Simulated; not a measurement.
Crystal: ScGa3.

```
Ga Sc
1.0
     4.09500    0.00000    0.00000
     0.00000    4.09500    0.00000
     0.00000    0.00000    4.09500
Ga Sc
3 1
Direct
  0.50000 0.50000 0.00000
  0.50000 0.00000 0.50000
  0.00000 0.50000 0.50000
  0.00000 0.00000 0.00000
```

| Property | Result |
| --- | --- |
| Program | unnamed code |
| Task | relaxation of cell and atoms |
| Functional | PBEsol |
| Dispersion | D4 |
| Potentials or basis | built-in PAW |
| Cutoff | 420 eV (not typed: the program's choice for these potentials) |
| k mesh | 7 × 7 × 7 |
| Occupations | fermi-dirac, width 0.05 eV |
| Spin | no spin polarisation |

At the start: volume 17.17 Å³/atom.

**Question.** Where does the relaxation end?

**Answer.** It ends after 5 steps and the volume is 16.03 Å³/atom (-6.6 %); space group Pm-3m (No. 221, to 0.05 Å).

The path:
```csv
step,energy change (eV),largest force (eV/Å),volume (Å³)
1,0.0000,0.0000,68.67
2,-0.0608,0.0000,62.09
3,-0.0787,0.0000,64.45
4,-0.0793,0.0000,64.13
5,-0.0780,0.0000,64.13
```

Final structure:
```
Ga Sc
1.0
     4.00271    0.00000    0.00000
     0.00000    4.00271    0.00000
     0.00000    0.00000    4.00271
Ga Sc
3 1
Direct
  0.50000 0.50000 0.00000
  0.50000 0.00000 0.50000
  0.00000 0.50000 0.50000
  0.00000 0.00000 0.00000
```

Caveat: the plane-wave basis is chosen anew once the cell has moved, so the energies of steps on either side of that aren't comparable; pairwise dispersion overbinds metals, which lowers pressure and volume; the PAW data sets come from PBE, with cores solved anew for the run's functional, which leaves a small shift of forces and pressure.

Time and hardware: the PBEsol+D4 cell relaxation behind this (4 atoms in its input) needed 8.5 s on 2 threads of Arm Neoverse V2, with a peak memory of 0.37 GiB. Launch command: `dft run input.yaml --threads 2 --pin off --max-ram 5632MiB --backend cpu --events-out ev --progress --plain --runs-dir out`. The host was shared, so the time is rough. The program was a development build.
